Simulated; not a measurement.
## Computed properties of HgF

```xyz
4
Lattice="-1.8300 1.8300 5.4500 1.8300 -1.8300 5.4500 1.8300 1.8300 -5.4500" Properties=species:S:1:pos:R:3 pbc="T T T"
Hg    0.0000    0.0000    1.2099
Hg    0.0000    0.0000    9.6901
F     0.0000    0.0000    3.5207
F     0.0000    0.0000    7.3793
```

Atoms are numbered in the order listed.

The cell comes from COD entry 9008977, which wasn't checked; take it as a given geometry.

Spin–orbit coupling is left out, though it moves levels of the heavy atoms by tenths of an eV or more.

All numbers are computed: DFT, PBE, all-electron LAPW, scalar-relativistic; DFT, PBE, PAW with the program's default frozen-core files, scalar-relativistic.

For LAPW: a Γ-centred 10×10×10 k mesh, Fermi–Dirac smearing of 0.02 eV, basis error target 1 meV/atom, no spin polarisation. PAW takes a cutoff of 420 eV at this cell. The runs share mesh, smearing and spin set-up. Values come from LAPW unless marked.

* Smallest direct gap on the path: 2.22 eV
* Bader charges (from the PAW run): Hg1 +0.70, F3 -0.70 e
* Stress xx, yy, zz (compression positive): 2.20, 2.20, 7.47 GPa
* Pressure at this cell: 3.96 GPa
* Löwdin charges (with 0.29 e of the cell spilling out of the atomic basis, so their sizes and signs hang on that basis): Hg1 0.85, F3 -0.71 e
* Volume per atom: 18.25 Å³

(1) Predict this quantity. Band gap.

(2) Give the computed value. Largest force.

## Answers

(1) 1.36 eV, indirect from the line P (0.25, 0.25, 0.25)–N (0, 0.5, 0) to M (0.5, 0.5, -0.5).

(2) 0.0998 Ry/bohr on Hg1.

Run times: of two timed runs behind this (inputs of 4 atoms), the shorter took 35 s of wall time and the longer 4.8 min, on one thread of Arm Neoverse V2. Launch command: `dft run input.yaml --threads 1 --pin off --max-ram 4096MiB --backend cpu --events-out ev --progress --plain --runs-dir out`. The hosts were shared with other jobs. The program was a development build.
